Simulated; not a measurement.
CoH (Fm-3m): majority and minority states

The source of the geometry is a structure from the Materials Project; atoms and cell stay fixed.

Settings: PBE, 15×15×15 k mesh, Fermi–Dirac smearing of 0.05 eV. LAPW is all-electron LAPW. Site moments are integrated in spheres about the atoms.

The input and its command:

```yaml
crystal:
  lattice:
    - [0.0, 1.84296171, 1.84296171]
    - [1.84296171, 0.0, 1.84296171]
    - [1.84296171, 1.84296171, 0.0]
  atoms:
    - { symbol: Co, position: [0.0, 0.0, 0.0], spin: 1.2 }
    - { symbol: H, position: [0.5, 0.5, 0.5] }
magnetization:
  spin_polarized: true
kpoints:
  mp_grid: { grid: [15, 15, 15] }
scf:
  occupations: { method: fermi_dirac, width: 0.05 }
  lower_state_search: "off"
hamiltonian:
  xc: pbe
  pseudopotentials: { kind: all_electron, lapw: { basis_error: 0.001 } }
output:
  forces: true
  stress: true
  eigenvalues: false
  populations: true
  dos: { projected: true, de: 0.1, e_range: [-8, 5] }
```

Command: `dft run input.yaml --threads 1 --pin off --max-ram 3072MiB --backend cpu --events-out ev --progress --plain --runs-dir out`

Problem. Give the density of states by spin, smoothed by a Gaussian of 0.15 eV.

Solution. 
```
E − E_F (eV)  majority (states/eV/cell)  minority (states/eV/cell)
       -7.00                       0.21                       0.46
       -6.75                       0.05                       0.09
       -6.50                       0.00                       0.00
       -6.25                       0.00                       0.00
       -6.00                       0.00                       0.00
       -5.75                       0.00                       0.00
       -5.50                       0.01                       0.00
       -5.25                       0.04                       0.00
       -5.00                       0.10                       0.00
       -4.75                       0.18                       0.02
       -4.50                       0.37                       0.05
       -4.25                       0.87                       0.10
       -4.00                       1.01                       0.15
       -3.75                       0.68                       0.23
       -3.50                       0.59                       0.41
       -3.25                       0.97                       0.85
       -3.00                       1.34                       0.86
       -2.75                       1.27                       0.54
       -2.50                       1.21                       0.56
       -2.25                       1.05                       0.98
       -2.00                       1.13                       1.29
       -1.75                       1.23                       1.11
       -1.50                       1.16                       0.95
       -1.25                       1.39                       1.13
       -1.00                       1.82                       1.09
       -0.75                       1.06                       1.06
       -0.50                       0.42                       0.91
       -0.25                       0.32                       0.88
        0.00                       0.27                       0.97
        0.25                       0.24                       1.31
        0.50                       0.21                       1.53
        0.75                       0.19                       0.89
        1.00                       0.17                       0.42
        1.25                       0.15                       0.33
        1.50                       0.13                       0.28
        1.75                       0.12                       0.23
        2.00                       0.11                       0.20
        2.25                       0.09                       0.17
        2.50                       0.06                       0.14
        2.75                       0.04                       0.12
        3.00                       0.02                       0.10
        3.25                       0.01                       0.07
        3.50                       0.02                       0.04
        3.75                       0.08                       0.02
        4.00                       0.21                       0.01
        4.25                       0.34                       0.03
        4.50                       0.36                       0.08
```
Site moments (μB): Co1 1.24, H2 -0.01. Cell moment 1.18 μB.

Problem. How large is the spin polarisation of the states at the Fermi level?

Solution. (N↑ − N↓)/(N↑ + N↓) = -55 %, from 0.27 and 0.95 states/eV; these are averaged over the run's smearing, not the smoothing of the table, and they move with the mesh.

Löwdin populations of d and f shells (filled inner shells left out):

```json
{"shell": "Co1 3d", "up": "4.60", "down": "3.35"}
```

The runs typed with the search for lower states off end where their start leads. The magnetic state is the one that this cell and start allow. It needn't be the compound's measured order, which may need a larger cell or be absent.

Time and hardware: the run behind this (2 atoms in its input) took 23 s of wall time on one thread of Arm Neoverse V2, with a peak memory of 0.4 GiB. The host was shared, so the time is rough. The program was a development build.
